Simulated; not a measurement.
All cells below were computed with r2SCAN (plane-wave PAW, no spin polarisation, atoms fixed as given).

Question: Rank them by band gap on the k mesh, smallest first (a metal counts as zero).
A.
Ca2NCl (500 eV, 8×8×8 mesh on the cell that ran, as a rule the primitive one, fermi-dirac 0.0645 eV)
```
N Cl Ca
1.0
     1.85266    3.20891    0.00000
    -1.85266    3.20891    0.00000
     0.00000   -2.13927    6.63760
N Cl Ca
1 1 2
Cartesian
  0.0000 2.1393 3.3188
  0.0000 0.0000 0.0000
  0.0000 0.0000 4.5959
  0.0000 4.2785 2.0417
```
B.
Rb2ZrCl6 (500 eV, 5×5×5 mesh on the cell that ran, as a rule the primitive one, fermi-dirac 0.1 eV)
```
Zr Rb Cl
1.0
     0.00000    5.07367    5.07367
     5.07367    0.00000    5.07367
     5.07367    5.07367    0.00000
Zr Rb Cl
1 2 6
Direct
  0.00000 0.00000 0.00000
  0.25000 0.25000 0.25000
  0.75000 0.75000 0.75000
  0.76000 0.24000 0.24000
  0.24000 0.76000 0.24000
  0.24000 0.76000 0.76000
  0.76000 0.24000 0.76000
  0.24000 0.24000 0.76000
  0.76000 0.76000 0.24000
```
C.
LuAu (500 eV, 10×10×10 mesh on the cell that ran, as a rule the primitive one, fermi-dirac 0.1 eV)
```cif
data_structure
_symmetry_space_group_name_H-M 'Pm-3m'
_symmetry_Int_Tables_number 221
_cell_length_a 3.5111
_cell_length_b 3.5111
_cell_length_c 3.5111
_cell_angle_alpha 90.000
_cell_angle_beta 90.000
_cell_angle_gamma 90.000
_cell_volume 43.28
loop_
_atom_site_label
_atom_site_type_symbol
_atom_site_symmetry_multiplicity
_atom_site_Wyckoff_symbol
_atom_site_fract_x
_atom_site_fract_y
_atom_site_fract_z
_atom_site_occupancy
Au1 Au 1 a 0.00000 0.00000 0.00000 1
Lu1 Lu 1 b 0.50000 0.50000 0.50000 1
```

Answer: C (metal), A (2.47 eV), B (4.15 eV).

Origins: Rb2ZrCl6, a database entry at a rescaled volume; Ca2NCl, a known structure type with other elements, at an estimated volume; LuAu, a database entry at a rescaled volume.

Cost: 3 timed runs behind this (inputs of 2 to 9 atoms) needed 13 to 92 s of wall time each, on one thread (processor not recorded). The program was a development build.
